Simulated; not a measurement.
Crystal: SrNi2As2.

```
Sr As Ni
1.0
    -2.03663    2.03663    5.49560
     2.03663   -2.03663    5.49560
     2.03663    2.03663   -5.49560
Sr As Ni
1 2 2
Direct
  0.00000 0.00000 0.00000
  0.35473 0.35473 0.00000
  0.64527 0.64527 0.00000
  0.25000 0.75000 0.50000
  0.75000 0.25000 0.50000
```

The cell is a database's computed one.

Base run:

```yaml
Program: an electronic-structure code
Functional: PBE
Potentials_or_basis: built-in PAW
Cutoff: "420 eV (not typed: the program's choice for these potentials)"
k_mesh: 8 × 8 × 8
Occupations: fermi-dirac, width 0.05 eV
Spin: collinear spin, ferromagnetic start
Starting_moments: "[0.0, 0.0, 0.0, 0.75, 0.75] μB"
Fixed_moment: 1.5 μB
```

Its results: pressure 3.1 GPa; site moments Sr +0.07; As +0.09; Ni +0.44 μB; largest force 0.575 eV/Å.

Question: After a change of settings the same cell gave: pressure 5.2 GPa; site moments Sr +0.13; As +0.20; Ni +0.84 μB; largest force 0.990 eV/Å. Which change was it?
A. fixed moment from 1.5 μB to 2 μB; moments at the start from [0.0, 0.0, 0.0, 0.75, 0.75] to [0.0, 0.0, 0.0, 1.0, 1.0]
B. fixed moment from 1.5 μB to 0.5 μB; moments at the start from [0.0, 0.0, 0.0, 0.75, 0.75] to [0.0, 0.0, 0.0, 0.25, 0.25]
C. fixed moment from 1.5 μB to 3 μB; moments at the start from [0.0, 0.0, 0.0, 0.75, 0.75] to [0.0, 0.0, 0.0, 1.5, 1.5]
D. fixed moment from 1.5 μB to 4 μB; moments at the start from [0.0, 0.0, 0.0, 0.75, 0.75] to [0.0, 0.0, 0.0, 2.0, 2.0]

Answer: C.

Caveats: the total moment is fixed, so each spin has its own Fermi level; the thresholds are loose for stress.

Run times: 7 timed runs behind this (PBE single point; inputs of 5 atoms) needed 31 to 55 s of wall time each (median 47 s), on 2 threads of Arm Neoverse N1. Launch command: `dft run input.yaml --threads 2 --pin off --max-ram 5632MiB --backend cpu --events-out ev --progress --plain --runs-dir out`. The hosts were shared, and the program was a development build.
